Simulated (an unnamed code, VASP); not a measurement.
**One calculation of InGaAs2, two programs**

```
In Ga As
1.0
     4.22500    0.00000    0.00000
     0.00000    4.22500    0.00000
     0.00000    0.00000    5.96215
In Ga As
1 1 2
Direct
  0.00000 0.00000 0.50000
  0.50000 0.50000 0.00000
  0.50000 0.00000 0.76848
  0.00000 0.50000 0.23153
```

The cell comes from a database or a generator and needn't be the stable form of this composition.

Alike in both runs: task relaxation of cell and atoms; functional PBEsol; k mesh 10 × 10 × 8; occupations gaussian, width 0.1 eV; no spin polarisation.

|  | VASP | unnamed code |
| --- | --- | --- |
| version | VASP 6.6.1 | unnamed code |
| potentials or method | VASP PAW PBE potentials, release 64 (In_d, Ga_d, As) | scalar-relativistic, plane waves, PAW |
| plane-wave cutoff (eV) | 600 | 420 |
| valence electrons in the cell | 36 | 56 |

|  | VASP | unnamed code | unnamed code less VASP |
| --- | --- | --- | --- |
| gap on the k mesh at the Fermi level, each at its own relaxed structure (eV) | none | none | - |
| relaxed volume (Å³/atom) | 25.39 | 25.35 | -0.045 |
| relaxed cell length with the largest relative difference (Å) | 5.909 | 5.904 | -0.0052 |
| energy change over the relaxation (meV/atom) | -10 | -11 | -0.9 |

A gap of «none» marks a metal or a gap that the smearing closes. The two sets of potentials don't hold the same shells in valence.

Caveats: the PAW data sets were made with another functional, which shifts forces and pressure a little (VASP).

Run times:

- unnamed code: 182 s of wall time on 2 threads of an Intel Xeon at 2.5 GHz (Skylake/Cascade Lake), started by `dft run input.yaml --threads 2 --pin off --max-ram 5120MiB --backend cpu --events-out ev --progress --plain --runs-dir out`.

Each time is that of a single run on a shared host, so it is rough. The unnamed code's time covers its whole relaxation, of 5 steps. The unnamed code was a development build. These times show the scale of the cost.
